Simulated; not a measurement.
## Debugging a calculation of CaIn

The input below was meant for crystalline CaIn, with PBE, plane waves and PAW.

```yaml
crystal:
  lattice:
    - [3.84336532, 0.0, 0.0]
    - [0.0, 3.84336532, 0.0]
    - [0.0, 0.0, 3.84336532]
  atoms:
    - { symbol: Ca, position: [0.0, 0.0, 0.0] }
    - { symbol: In, position: [0.5, 0.5, 0.5] }
basis:
  ecutwfc: 420
kpoints:
  mp_grid: { grid: [12, 12, 12] }
hamiltonian:
  xc: pbe
scf:
  occupations: { method: gaussian, width: 0.1 }
  max_iter: 12
  convergence: { dr2_threshold: "1e-19 eV" }
output:
  forces: true
  stress: true
  eigenvalues: true
```

Output, shortened (HF is the Harris–Foulkes energy, dr2 the density residual in eV):

```text
Pseudopotential: Ca, paw, valence charge 10, recommended cutoff 420 eV (normal)
Pseudopotential: In, paw, valence charge 13, recommended cutoff 420 eV (normal)
Crystal: 2 atoms, lattice volume = 56.772 Å³
Basis set: ecut = 420 eV, 1141 PW (Γ), exchange–correlation on 54×54×54 points (8 copies of the dense FFT grid, shifted against one another)
Bands: 16, of which v1, the nominal top of the filled ones, is band 12 counted from 1 (11 counted from 0)
Symmetry: 48 space group operations
Space group: Pm-3m (ITA 221), of the structure as read, at distance tolerance 3.8e-5 Å
k-points: 84 of 1728
Initial density: superposition of atomic densities, corrected by the library's trained network
SCF iter   1: HF=-7415.666434 eV  Δρ=7.91e-4  dr2=5.21e-4
SCF iter   2: HF=-7415.666860 eV  Δρ=3.91e-4  dr2=7.44e-5
SCF iter   3: HF=-7415.666875 eV  Δρ=1.99e-4  dr2=1.41e-5
SCF iter   4: HF=-7415.666886 eV  Δρ=3.65e-5  dr2=7.02e-7
   ...
SCF iter  10: HF=-7415.666887 eV  Δρ=1.00e-9  dr2=6.48e-16
SCF iter  11: HF=-7415.666887 eV  Δρ=1.87e-10  dr2=1.59e-17
SCF iter  12: HF=-7415.666887 eV  Δρ=1.59e-11  dr2=1.42e-19
Error: did not converge after 12 iterations: dr2 = 1.42e-19 (threshold 1.00e-19), under the density mixer `msr1`, which `scf.mixing.algorithm: auto` chose by the deck's other keys (type `scf.mixing.algorithm: msr1` to keep it); raise `scf.max_iter`, which need not help a stalled SCF …
```

Problem. What is the cause?
A. Fixed occupations on a metal
B. Lattice vectors converted from bohr twice
C. An SCF threshold too tight for the iterations allowed
D. Starting moments far too small
E. Two atoms' positions swapped

Solution. C. The residual can't fall so far within the iterations allowed. The cure is the default threshold.

Mended input, as a difference:

```diff
 scf:
-  max_iter: 12
-  convergence: { dr2_threshold: "1e-19 eV" }
```

Result of the mended run: a pressure of 0.53 GPa, no gap.

Of two timed runs behind this (inputs of 2 atoms; 1 unconverged or failed), the shorter lasted 3.2 s of wall time and the longer 3.4 s, on 2 threads (processor not recorded). The program was a development build.
